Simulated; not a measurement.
# CaAs2Pd2 (I4/mmm): notebook, part 2 of 2

Earlier steps stand in the parts before.

## 3. Relaxation of cell and atoms, RPBE+D4

File input.yaml:

```yaml
crystal:
  lattice:
    - [-2.1548951894, 2.1548951894, 5.1133625126]
    - [2.1548951894, -2.1548951894, 5.1133625126]
    - [2.1548951894, 2.1548951894, -5.1133625126]
  atoms:
    - { symbol: Pd, position: [0.25, 0.75, 0.5] }
    - { symbol: Pd, position: [0.75, 0.25, 0.5] }
    - { symbol: As, position: [0.62025268, 0.62025268, 0.0] }
    - { symbol: As, position: [0.37974732, 0.37974732, 0.0] }
    - { symbol: Ca, position: [0.0, 0.0, 0.0] }
hamiltonian:
  xc: rpbe
  pseudopotentials: { kind: paw }
  dispersion: d4
kpoints:
  mp_grid: { grid: [9, 9, 9] }
scf:
  occupations: { method: fermi_dirac, width: 0.05 }
output:
  forces: true
  stress: true
  write_density: true
  write_potential: true
  elf: true
  volumetric_format: npy
relax:
  f_tol: 0.01
  max_steps: 40
  cell: { stress_tol: 0.05 }
```

Potentials or basis: built-in PAW.

Started as:

```console
dft run input.yaml --threads 2 --pin off --max-ram 5632MiB --backend cpu --events-out ev --progress --plain --runs-dir out
```

Log:

```text
Warning: RAYON_NUM_THREADS=2 ignored (pool sized by the plan → 2); use --threads N
Engine: dft, x86_64-unknown-linux-gnu
Pseudopotentials: kind: paw
Pseudopotential: Pd, paw, valence charge 18, recommended cutoff 420 eV (normal), Pd.paw
Pseudopotential: As, paw, valence charge 15, recommended cutoff 420 eV (normal), As.paw
Pseudopotential: Ca, paw, valence charge 10, recommended cutoff 420 eV (normal), Ca.paw
Functional definition: RPBE
  parameter kappa = 0.804
  parameter beta = 0.06672455060314922
  exchange = rpbe_x(kappa = kappa, mu = beta*pi^2/3)
  correlation = pbe_c(beta = beta)
Crystal: 5 atoms, lattice volume = 94.977 Å³
Basis set: ecut = 420 eV, 1857 PW (Γ), exchange–correlation on 80×80×80 points (8 copies of the dense FFT grid, shifted against one another)
Bands: 46, of which v1, the nominal top of the filled ones, is band 38 counted from 1 (37 counted from 0)
Symmetry: 16 space group operations
Space group: I4/mmm (ITA 139), of the structure as read, at distance tolerance 4.6e-5 Å
k-points: 75 of 729
Non-local potential: Pd, projectors of the file, l = 0: 2, l = 1: 2, l = 2: 2, l = 3: 1
Non-local potential: As, projectors of the file, l = 0: 2, l = 1: 2, l = 2: 3, l = 3: 1
Non-local potential: Ca, projectors of the file, l = 0: 3, l = 1: 2, l = 2: 2
PAW form: soft (Blöchl's): semilocal exchange-correlation on the pseudo side does not see the compensation charge
PAW frozen core: Pd, regenerated for the run's functional, and the local potential with it (the file was generated under x = pbe(κ = 0.804, μ = 0.2195149727645171), c = pbe(β = 0.06672455060314922))
PAW frozen core: As, regenerated for the run's functional, and the local potential with it (the file was generated under x = pbe(κ = 0.804, μ = 0.2195149727645171), c = pbe(β = 0.06672455060314922))
PAW frozen core: Ca, regenerated for the run's functional, and the local potential with it (the file was generated under x = pbe(κ = 0.804, μ = 0.2195149727645171), c = pbe(β = 0.06672455060314922))
PAW one-centre angular grid: Pd, 590 points (default); XC on 64 Gauss nodes
PAW one-centre angular grid: As, 590 points (default); XC on 64 Gauss nodes
PAW one-centre angular grid: Ca, 110 points (default); XC on 64 Gauss nodes
Initial density: superposition of atomic densities (neutral atoms: chi_scale 0, normalization atom), corrected by the library's trained network
Initial wavefunctions: pseudopotential atomic-orbital guess
Functional: x = rpbe, c = pbe(β = 0.06672455060314922)
SCF iter   1: F=—  HF=-25513.443931 eV  |F-HF|=—  |Δ(HF+E_count)|=         —  Δρ=4.80e-3  dr2=2.97e-2  ethr=1.77e-3  ⟨swp⟩=6.8  Hψ=13778  notcnv=0  defer=20
preconditioner: auto → Kerker (q_TF=auto, 2.629 Å⁻¹)  [metal: Δε(μ)=0.028 eV  Ē_g=10.404 eV  σ=0.050 eV  W_gap=0.14  n_scr=32 (ndim 8)  ℏωp=23.5 eV  f_vac=0.000  D(μ)=2.36/eV (n_scr^D=14)]
SCF iter   2: F=—  HF=-25513.441620 eV  |F-HF|=—  |Δ(HF+E_count)|=   2.31e-3  Δρ=1.94e-3  dr2=4.25e-3  ethr=3.90e-5  ⟨swp⟩=1.2  Hψ=4069  notcnv=0  defer=77
SCF iter   3: F=—  HF=-25513.441432 eV  |F-HF|=—  |Δ(HF+E_count)|=   1.88e-4  Δρ=6.42e-4  dr2=4.98e-4  ethr=5.59e-6  ⟨swp⟩=2.0  Hψ=3974  notcnv=0  defer=77
SCF iter   4: F=—  HF=-25513.441431 eV  |F-HF|=—  |Δ(HF+E_count)|=   4.40e-7  Δρ=1.70e-4  dr2=4.76e-5  ethr=6.56e-7  ⟨swp⟩=2.1  Hψ=4739  notcnv=0  defer=77
SCF iter   5: F=—  HF=-25513.441431 eV  |F-HF|=—  |Δ(HF+E_count)|=   2.00e-7  Δρ=7.75e-5  dr2=1.16e-5  ethr=6.26e-8  ⟨swp⟩=2.0  Hψ=5458  notcnv=0  defer=77
[... 55 lines left out ...]
SCF 5 converged in 6 iterations: F = -25513.446552 eV  dr2 = 1.02e-11
relax step   5: F+E_penalty+E_count = -25513.44655233 eV  Δ(F+E_penalty+E_count) = +3.173e-4 eV  max|allowed force component| = 5.056e-4 eV/Å  Δτ_max = 0.0000 Å  P = +0.004 GPa  Ω = 93.721 Å³  stress off target by 1.84e-2 GPa  SCF on the basis re-selected at this cell (its energy is not comparable with the rows above)  (6 SCF iters)
basis re-selected at this cell: Δ(F+E_penalty+E_count) = +3.173e-4 eV, ΔP = +0.003 GPa vs the last step (what re-selecting the basis moved, of the pressure what is left beyond the Pulay correction that the steps carried, after the strain that the cell walked since its last selection, with what the two solves' SCF thresholds leave and, on support functions, any second-order correction that the steps lacked; it is no measure of the basis error at this ecutwfc). This SCF's stress stands 1.84e-2 GPa from its target on what of the cell is left free (relax.cell.stress_tol is 5.00e-2 GPa) and its largest allowed force component is 5.06e-4 eV/Å (relax.f_tol is 1.00e-2 eV/Å): within both
SCF converged after 6 iterations
Free energy (F): -25513.446552 eV
Harris-Foulkes:  -25513.446552 eV  (|F-HF|=7.28e-12)
Internal energy: -25513.428764 eV  (E = F + TS)
E sigma→0 (E₀):  -25513.437658 eV
Entropy (-TS):   -0.017789 eV (-3.558 meV/atom)
Fermi energy:    14.134609 eV
--- Per-component energies (eV) ---
  E_band       = -947.649969
  E_kinetic    = 1518.155788
  E_local      = -8925.825337  (includes V_loc(G=0)·N_el)
  E_nonlocal   = -846.292834
  E_hartree    = 4161.501300
  E_xc         = -636.829301
  E_vxc        = -756.791399  (∫ρ·V_xc dr)
  E_paw        = -12062.851499  (= ΣΔE_a)
  E_vpaw       = -259.899437  (= ΣTr[D̂ρ^β])
  E_aug_tail   = 0.000469  (compensation charges beyond the density's cutoff)
  E_ewald      = -8716.896850
  E_disp       = -3.653265  (pairwise vdW)
  E_core_change = -0.737235  (= ΣΔE_core)
  E_smearing   = -0.017789  (= −TS)
  E_closure    = 0.000000  (closes the sum)
  Σ components = -25513.446552   (vs F -25513.446552, Δ=0.00e0)
--- Forces (eV/Å), atoms counted from 1 ---
  atom   1  Pd     0.00000000     0.00000000     0.00000000
  atom   2  Pd     0.00000000    -0.00000000     0.00000000
  atom   3  As     0.00000000    -0.00000000     0.00050562
  atom   4  As     0.00000000     0.00000000    -0.00050562
  atom   5  Ca     0.00000000     0.00000000     0.00000000
  max |Σ_I F_I| component: 6.94e-18 eV/Å
--- Stress (GPa, compression-positive) ---
       -0.003753      -0.000000      -0.000000
       -0.000000      -0.003753      -0.000000
        0.000000      -0.000000       0.018373
  P = ⅓ Tr σ = 0.0036 GPa (0.036 kbar)
--- Band table (eV; the first three rows and the last of 75) ---
  k-point 0: bands = ["-70.5288", "-70.5190", "-36.3217", "-36.3217", "-36.3090", "-36.2941", "-36.2503", "-36.2503", "-27.1887", "-22.0685", "-22.0058", "-22.0058", "-21.9632", "-21.9632", "-21.9440", "-21.9275", "-21.9245", "-21.9234", "-21.9180", "-8.1512", "-8.1512", "-8.1363", "0.8619", "3.6941", "7.4863", "8.9659", "8.9659", "9.7327", "10.1768", "10.7107", "10.7107", "11.4826", "11.5125", "11.9354", "12.8204", "12.8204", "12.8351", "14.5217", "14.5217", "14.9359", "15.8325", "17.5272", "17.9574", "18.2652", "18.6018", "19.0565"]
  k-point 1: bands = ["-70.5282", "-70.5196", "-36.3227", "-36.3126", "-36.3081", "-36.2950", "-36.2597", "-36.2495", "-27.1884", "-22.0685", "-22.0060", "-22.0059", "-21.9635", "-21.9633", "-21.9439", "-21.9275", "-21.9243", "-21.9233", "-21.9181", "-8.1564", "-8.1546", "-8.1355", "0.9600", "3.7032", "7.6317", "8.7684", "9.0478", "9.8666", "10.0668", "10.5477", "10.9842", "11.4207", "11.4468", "11.7834", "12.0088", "12.6458", "13.3294", "13.7620", "14.1195", "15.9724", "16.3188", "17.7644", "17.8262", "18.2683", "18.9308", "19.3102"]
  k-point 2: bands = ["-70.5268", "-70.5210", "-36.3252", "-36.3057", "-36.2971", "-36.2895", "-36.2834", "-36.2475", "-27.1875", "-22.0685", "-22.0065", "-22.0060", "-21.9640", "-21.9635", "-21.9439", "-21.9275", "-21.9238", "-21.9232", "-21.9182", "-8.1679", "-8.1633", "-8.1335", "1.1962", "3.7294", "7.9001", "8.5801", "9.2591", "9.9040", "9.9996", "10.1650", "11.1899", "11.2641", "11.4738", "11.4965", "11.5378", "12.1837", "13.0546", "13.4718", "13.7133", "16.8545", "17.3072", "17.4917", "18.0230", "18.1577", "18.8832", "18.9964"]
  k-point 74: bands = ["-70.5285", "-70.5193", "-36.3197", "-36.3195", "-36.3086", "-36.2946", "-36.2526", "-36.2525", "-27.1883", "-22.0684", "-22.0058", "-22.0056", "-21.9635", "-21.9634", "-21.9440", "-21.9290", "-21.9229", "-21.9227", "-21.9187", "-8.1558", "-8.1502", "-8.1416", "1.4037", "2.7606", "7.9780", "9.2653", "9.2986", "9.8200", "9.9540", "10.0583", "10.0833", "11.1436", "11.8561", "12.0592", "12.2383", "12.9963", "13.8090", "14.7577", "15.7675", "16.4551", "16.5294", "16.6749", "17.3362", "17.4244", "17.9799", "18.0979"]
--- Relaxed structure (4 steps of the walk, 4 accepted, 1 SCFs on fresh bases) ---
  F+E_penalty+E_count = -25513.44655233 eV   max|allowed force component| = 5.056e-4 eV/Å   (the final SCF, on the basis selected at the relaxed cell)
  cell:  # Å, volume = 93.7210 Å³
    - [-2.1424578048786755, 2.1424578048786755, 5.104488232036853]
    - [2.1424578048786755, -2.1424578048786755, 5.104488232036853]
    - [2.1424578048786755, 2.1424578048786755, -5.104488232036853]
  atoms:
    - { symbol: Pd, position: [0.24999999999999992, 0.7500000000000001, 0.5000000000000001] }
    - { symbol: Pd, position: [0.7500000000000001, 0.24999999999999992, 0.5000000000000001] }
    - { symbol: As, position: [0.6192391604017461, 0.6192391604017461, -8.959500210637509e-36] }
    - { symbol: As, position: [0.38076083959825385, 0.38076083959825385, -1.1264482652934135e-35] }
    - { symbol: Ca, position: [-8.481324528146694e-21, -8.481324528146705e-21, -2.024894320483062e-35] }
```

It took 22 s on 2 threads of Intel Xeon 6975P-C (Granite Rapids), shared host; peak memory 0.62 GiB.

What came out:

```yaml
Free_energy: -25513.4466 eV
Relaxed_volume: 18.74 Å³/atom
Relaxed_cell: a = 5.936 Å, b = 5.936 Å, c = 5.936 Å, α = 137.69°, β = 137.69°, γ = 61.38°
Space_group_after_relaxing_to_0.05_Å: I4/mmm (No. 139)
Energy_gained_by_relaxing: 1.0 meV/atom
Ionic_steps: 5
Pressure_after_relaxing: 0.0 GPa
Band_gap_on_the_k_mesh: none (metal or under the smearing width)
```

Step by step:
```csv
step,energy change (eV),largest force (eV/Å),volume (Å³)
1,0.0000,0.0734,94.98
2,-0.0052,0.0608,93.65
3,-0.0054,0.0114,93.72
4,-0.0054,0.0006,93.72
5,-0.0051,0.0005,93.72
```

Final structure:
```yaml
crystal:
  lattice:
    - [-2.14246, 2.14246, 5.10449]
    - [2.14246, -2.14246, 5.10449]
    - [2.14246, 2.14246, -5.10449]
  atoms:
    - { symbol: Pd, position: [0.25000, 0.75000, 0.50000] }
    - { symbol: Pd, position: [0.75000, 0.25000, 0.50000] }
    - { symbol: As, position: [0.61924, 0.61924, 0.00000] }
    - { symbol: As, position: [0.38076, 0.38076, 0.00000] }
    - { symbol: Ca, position: [0.00000, 0.00000, 0.00000] }
```

Levels at points of the mesh, in eV from the Fermi level:
| k point | band 35 | band 36 | band 37 | band 38 | band 39 | band 40 | band 41 | band 42 |
| --- | --- | --- | --- | --- | --- | --- | --- | --- |
| (0.00, 0.00, 0.00) | -1.31 | -1.31 | -1.30 | 0.39 | 0.39 | 0.80 | 1.70 | 3.39 |

Caveat: the plane-wave basis is chosen anew once the cell has moved, so the energies of steps on either side of that aren't comparable; pairwise dispersion overbinds metals, which lowers pressure and volume; the PAW data sets come from PBE, with cores solved anew for the run's functional, which leaves a small shift of forces and pressure.
